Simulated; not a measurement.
**CsI: one input, then a changed one**

Structure from Materials Project entry mp-1056920 (possibly hypothetical), not relaxed further.

First run: DFT, r2SCAN, PAW with the program's default frozen-core files, scalar-relativistic.

Command: `dft run input.yaml --threads 1 --pin off --max-ram 2048MiB --backend cpu --events-out ev --progress --plain --runs-dir out` The run took 4.2 s on 1 thread of Intel(R) Xeon(R) 6975P-C (Granite Rapids), on a shared host, peak memory 0.65 GiB.

```yaml
crystal:
  lattice:
    - [4.665212, 0.0, 0.0]
    - [0.0, 4.665212, 0.0]
    - [0.0, 0.0, 4.665212]
  atoms:
    - { symbol: Cs, position: [0.0, 0.0, 0.0] }
    - { symbol: I, position: [0.5, 0.5, 0.5] }
kpoints:
  mp_grid: { grid: [5, 5, 5] }
scf:
  occupations: { method: fermi_dirac, width: 0.02 }
hamiltonian:
  xc: r2scan
  pseudopotentials: { kind: paw }
output:
  forces: true
  stress: true
  eigenvalues: true
  efg: { contact_densities: true }
  write_density: true
  write_potential: true
  elf: true
  volumetric_format: npy
```

Result: converged; pressure -0.39 GPa; gap on the k mesh 4.43 eV (the mesh can miss the band edges); 6 SCF iterations.

Spin–orbit coupling is left out, though it moves levels of the heavy atoms by tenths of an eV or more.

A second input differs as follows:

```diff
@@ -1,7 +1,7 @@
 crystal:
   lattice:
-    - [4.665212, 0.0, 0.0]
-    - [0.0, 4.665212, 0.0]
-    - [0.0, 0.0, 4.665212]
+    - [8.81597288, 0.0, 0.0]
+    - [0.0, 8.81597288, 0.0]
+    - [0.0, 0.0, 8.81597288]
   atoms:
     - { symbol: Cs, position: [0.0, 0.0, 0.0] }
@@ -11,4 +11,5 @@
 scf:
   occupations: { method: fermi_dirac, width: 0.02 }
+  max_iter: 100
 hamiltonian:
   xc: r2scan
@@ -19,7 +20,3 @@
   eigenvalues: true
   efg: { contact_densities: true }
-  write_density: true
-  write_potential: true
-  elf: true
-  volumetric_format: npy
```

Problem. What is wrong with it, and what does the program do?

Solution. The fault is a lattice typed in bohr. The run converged; pressure -0.26 GPa; gap on the k mesh 1.92 eV (the mesh can miss the band edges); 7 SCF iterations. The numbers describe a strongly squeezed or stretched cell, not the crystal at ambient pressure. The log ends:
```
       -0.000000       0.000000      -0.263067
  P = ⅓ Tr σ = -0.2631 GPa (-2.631 kbar)
--- PAW observables at the nuclei: V_zz in 10²¹ V/m², potentials from the cell's mean, atoms counted from 1 ---
  atom   1  Cs V_zz =    +0.000000   η = 0.0000   by run symmetry: forbidden
            electrostatic potential = -9360.040932 V   contact ρ = 1899480.492454 e/Å³
  atom   2  I  V_zz =    +0.000000   η = 0.0000   by run symmetry: forbidden
            electrostatic potential = -8879.788217 V   contact ρ = 1602943.802576 e/Å³
--- Band table (eV; the first three rows and the last of 10) ---
  k-point 0: bands = ["-45.5029", "-45.5029", "-45.5029", "-45.5029", "-45.5029", "-28.0715", "-14.4487", "-14.4487", "-14.4487", "-12.4242", "-2.3092", "-2.3092", "-2.3092", "-0.3899", "0.7903", "0.7903", "1.0389"]
  k-point 1: bands = ["-45.5029", "-45.5029", "-45.5029", "-45.5029", "-45.5029", "-28.0715", "-14.4487", "-14.4487", "-14.4487", "-12.4242", "-2.3146", "-2.3087", "-2.3087", "-0.3283", "0.7986", "0.8181", "1.0189"]
  k-point 2: bands = ["-45.5029", "-45.5029", "-45.5029", "-45.5029", "-45.5029", "-28.0715", "-14.4487", "-14.4487", "-14.4487", "-12.4241", "-2.3232", "-2.3080", "-2.3080", "-0.2052", "0.8123", "0.8851", "0.9889"]
  k-point 9: bands = ["-45.5029", "-45.5029", "-45.5029", "-45.5029", "-45.5029", "-28.0715", "-14.4487", "-14.4487", "-14.4487", "-12.4241", "-2.3183", "-2.3181", "-2.3181", "0.0934", "0.8965", "0.9140", "0.9140"]
```
